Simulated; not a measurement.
**EuAl2Si2**

**What was measured.** A measured cell of trigonal EuAl2Si2 (space group P-3m1) at 293 K, from the Crystallography Open Database (2000), has a, c = 4.181, 7.259 Å and 21.98 Å³/atom.

The computed numbers are results of PBE, scalar-relativistic (collinear spin) in a plane-wave PAW code at 420 eV, Γ-centred 8×8×4 mesh, 0.05 eV Gaussian smearing. The datasets are the program's generated set soft_2.

```yaml
crystal:
  lattice:
    - [4.19483, 0.00000, 0.00000]
    - [-2.09742, 3.63283, 0.00000]
    - [0.00000, 0.00000, 7.01038]
  atoms:
    - { symbol: Eu, position: [0.00000, 0.00000, 0.00000] }
    - { symbol: Al, position: [0.33333, 0.66667, 0.63369] }
    - { symbol: Al, position: [0.66667, 0.33333, 0.36631] }
    - { symbol: Si, position: [0.33333, 0.66667, 0.26514] }
    - { symbol: Si, position: [0.66667, 0.33333, 0.73486] }
```

The chain of runs began from a measured cell (COD), expanded in volume.

Magnetic state: ferromagnetic, site spin moments Eu 6.67 μB.

The cell above was scaled in volume, and shape and atoms were relaxed at each volume within its symmetry. Energies are counted from the cell above.

| V (Å³/atom) | ΔE (meV/atom) | P from the stress (GPa) |
| --- | --- | --- |
| 20.191 | 13.45 | 3.89 |
| 20.512 | 6.87 | 2.69 |
| 20.939 | 1.62 | 1.25 |
| 21.366 | 0.00 | -0.03 |
| 21.794 | 1.65 | -1.19 |
| 22.221 | 6.26 | -2.25 |
| 22.862 | 18.10 | -3.62 |
| 23.503 | 34.93 | -4.75 |

Q: Do the energies and the pressures agree? Compare −ΔE/ΔV between neighbouring points (1 meV/Å³ = 0.1602 GPa) with the mean of their pressures.

A: 
```
interval (Å³/atom)  −ΔE/ΔV (GPa)  mean P (GPa)
    20.19 to 20.51           3.3           3.3
    20.51 to 20.94           2.0           2.0
    20.94 to 21.37           0.6           0.6
    21.37 to 21.79          -0.6          -0.6
    21.79 to 22.22          -1.7          -1.7
    22.22 to 22.86          -3.0          -2.9
    22.86 to 23.50          -4.2          -4.2
```
They differ by 0.03 GPa at most.

Q: What do the two routes give for V0, B0 and B0′?

A: A third-order Birch–Murnaghan fit of the energies: V0 = 21.35 Å³/atom, B0 = 62 GPa, B0′ = 4.4. A polynomial of P in ln V, with B = −dP/d ln V at P = 0: V0 = 21.35 Å³/atom, B0 = 62 GPa, B0′ = 4.3.

The largest spin moment goes from 6.62 to 6.74 μB along the curve.

B0·V0 = 61.5 GPa × 21.35 Å³ = 8.20 eV/atom sets the scale: near the minimum ΔE ≈ ½ B0 V0 x², with x = V/V0 − 1, and a pressure of 0.6 GPa squeezes the volume by about 1 %. At the ends of the curve: x = −5.4 % predicts 12.2 meV/atom and the run gives 13.4; x = +10.1 % predicts 41.5 meV/atom and the run gives 34.9. The lopsidedness is anharmonic: atoms resist being pushed together more than being pulled apart.

The site moment grows with the volume while the cell's moment hardly changes: with less mixing between neighbours the spin density draws onto the magnetic atoms.

**Comparison.** The computed cell (4.195, 7.010 Å, 21.37 Å³/atom) differs from the database's by −2.8 % in volume, about −0.9 % in length. The axes miss by +0.3 %, −3.4 %, so errors cancel in the volume. PBE more often overestimates volumes; a smaller cell is partly the thermal expansion and zero-point motion that the static lattice lacks, roughly 0.9 to 2.3 % in volume at 293 K by Grüneisen's rule, γ·3k_BT/(B0·V0) with γ of 1 to 2.5, too little for this miss.

Without a U the 4f levels of Eu lie too near the Fermi level, so their share of the states there, and what hangs on it, is overstated. No spin–orbit coupling, a notable omission for heavy elements. The run wasn't fully tested for a lower electronic state. Site moments are of spin, integrated over atomic spheres. The run is a metal.

Time and hardware: 8 of the runs behind this (inputs of 5 atoms) took 8.8 to 25 s of wall time each (median 13 s), on 4 threads of Arm Neoverse V2. Launch command: `dft run input.yaml --threads 4 --pin off --max-ram 7168MiB --backend cpu --events-out ev --progress --plain --runs-dir out`. The hosts were shared, and the program was a development build.
